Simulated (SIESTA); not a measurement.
The system is HfZrCN.

```
Hf Zr N C
1.0
     1.63761    0.94547    5.36163
    -1.63761    0.94547    5.36163
     0.00000   -1.89095    5.36163
Hf Zr N C
1 1 1 1
Direct
  0.00096 0.00096 0.00096
  0.49870 0.49870 0.49870
  0.25240 0.25240 0.25240
  0.74794 0.74794 0.74794
```

The cell comes from a database or a generator and needn't be the stable form of this composition.

```yaml
Program: SIESTA 5.4.2
Task: single point
Functional: PBEsol
Potentials_or_basis: PseudoDojo 0.4 standard (PBEsol files)
Basis: DZP (energy shift 0.003 Ry; two zetas on semicore shells)
Grid_cutoff: 800 Ry
Energy_shift: 0.003 Ry
k_mesh: 9 × 9 × 9
Occupations: fermi-dirac, width 0.05 eV
Spin: no spin polarisation
```

On this cell: pressure -4.7 GPa; largest force 0.148 eV/Å; band gap on the k mesh none (metal or under the smearing width).

The same run follows on a disturbed copy (atoms moved at random, drawn with an rms of 0.05 Å):

```
Hf Zr N C
1.0
     1.63761    0.94547    5.36163
    -1.63761    0.94547    5.36163
     0.00000   -1.89095    5.36163
Hf Zr N C
1 1 1 1
Direct
  0.01827 0.99492 0.99831
  0.49564 0.50306 0.49714
  0.24759 0.24525 0.25964
  0.74298 0.76593 0.73474
```

Task: What changes?

Result: The energy (extrapolated to zero smearing) moves by +16.1 meV/atom; pressure -3.8 GPa; largest force 1.282 eV/Å; band gap on the k mesh none (metal or under the smearing width).

Forces in eV/Å, atoms in the order of the input:
```
Hf  -0.590 -0.013 -1.138
Zr  -0.091  0.078  0.410
N   -0.033  0.345  0.360
C    0.713 -0.410  0.369
```

Stress tensor (GPa, compression positive):
```
-3.88  0.57  1.10
 0.57 -4.30  0.24
 1.10  0.24 -3.31
```

Caveats: short orbitals over semicore shells can move pressures by several GPa; the basis of atomic orbitals isn't converged, which shifts pressures, moduli and gaps.

Of two timed runs behind this (PBEsol single point; inputs of 4 atoms), the shorter took 6.8 min of wall time and the longer 7.1 min, on one thread of Intel Xeon 6975P-C (Granite Rapids). Launch command: `siesta < HfZrCN.fdf > HfZrCN.out 2>&1`. The hosts were shared, so the times are rough.
